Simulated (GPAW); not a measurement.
The system is BeSe.

```
CELL_PARAMETERS angstrom
0.00000 2.53500 2.53500
2.53500 0.00000 2.53500
2.53500 2.53500 0.00000
ATOMIC_POSITIONS crystal
Se 0.75000 0.75000 0.75000
Be 0.00000 0.00000 0.00000
```

Program: GPAW 26.7.0. Alike in all runs: no spin polarisation; cell as given.

Q: Order these runs on this cell by their band gap on the k mesh, lowest first.
A. level GLLB-SC; potentials or basis the program's PAW data sets (release 1.2.1) made for this functional, pw; k mesh 7 × 7 × 7; cutoff (eV) 650; smearing fermi-dirac 0.001 eV; response ecut 80 eV; maxiter 150; response k mesh 23 × 23 × 23; response bands 24; kernels ["RPA"]
B. level PBE0; potentials or basis GPAW PAW data sets (gpaw-data 1.2.1), pw; k mesh 6 × 6 × 6; cutoff (eV) 600; smearing fermi-dirac 0.05 eV; maxiter 60
C. level HSE06; potentials or basis GPAW PAW data sets (gpaw-data 1.2.1), pw; k mesh 6 × 6 × 6; cutoff (eV) 600; smearing fermi-dirac 0.05 eV; maxiter 60
D. level RPBE; potentials or basis the program's PAW data sets (release 1.2.1) made for this functional, pw; k mesh 7 × 7 × 7; cutoff (eV) 650; smearing fermi-dirac 0.001 eV; response ecut 80 eV; maxiter 150; response k mesh 23 × 23 × 23; response bands 24; kernels ["RPA"]

A: D (2.76 eV), A (2.96 eV), C (3.37 eV), B (4.06 eV).

Caveats: the long-wavelength limit can be off by a per cent or two (some runs); an odd mesh through Γ misses points on the zone boundary, where band edges often lie (some runs); a model potential gives levels but no total energy (some runs); response on these states lacks terms of the Hamiltonian (some runs).

A k mesh can miss the band edges, odd and even meshes differently.

Run times: 4 timed runs behind this (inputs of 2 atoms) took 9 to 26 min of wall time each, on 1 to 8 threads or MPI ranks of Intel Xeon at 2.5 GHz (Skylake/Cascade Lake) or Intel Xeon at 2.7 GHz. Among them: PBE0 single point, 23 min on 8 MPI ranks; HSE06 single point, 26 min on 8 MPI ranks. Each time covers all that its run computed. The hosts were shared, so the times are rough.
